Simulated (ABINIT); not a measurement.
Crystal: Sb2Au.

```xyz
3
Lattice="0.0000 3.3280 3.3280 3.3280 0.0000 3.3280 3.3280 3.3280 0.0000" Properties=species:S:1:pos:R:3 pbc="T T T"
Au    0.0000    0.0000    0.0000
Sb    4.9920    4.9920    4.9920
Sb    1.6640    1.6640    1.6640
```

| Item | Value |
| --- | --- |
| Program | ABINIT 10.8.3 (patched build) |
| Task | single point |
| Functional | PBE |
| Potentials or basis | JTH PAW PBE v2.0 |
| Cutoff | 544 eV |
| k mesh | 7 × 7 × 7 |
| Occupations | fermi-dirac, width 0.05 eV |
| Spin | no spin polarisation |

On this cell: pressure 9.0 GPa; largest force zero by symmetry; band gap on the k mesh none (metal or under the smearing width).

The same run follows on a disturbed copy (atoms moved at random, drawn with an rms of 0.05 Å):

```
Au Sb
1.0
     0.00000    3.32800    3.32800
     3.32800    0.00000    3.32800
     3.32800    3.32800    0.00000
Au Sb
1 2
Cartesian
  -0.0064 -0.0201 0.0193
  5.0087 4.9434 5.0265
  1.7162 1.6386 1.6711
```

What changes?

The energy (extrapolated to zero smearing) moves by +3.0 meV/atom; pressure 9.1 GPa; largest force 0.237 eV/Å; band gap on the k mesh none (metal or under the smearing width).

Forces on the atoms (eV/Å):
```
Au   0.174 -0.063  0.002
Sb   0.040  0.113 -0.091
Sb  -0.214 -0.050  0.089
```

Stress tensor (GPa, compression positive):
```
 9.10  0.12 -0.12
 0.12  9.12 -0.20
-0.12 -0.20  9.13
```

Of two timed runs behind this (PBE single point; inputs of 3 atoms), the shorter took 2.1 min of wall time and the longer 14 min, on one thread of Arm Neoverse V1. Launch command: `abinit run.abi > log 2>&1`. The hosts were shared with other jobs.
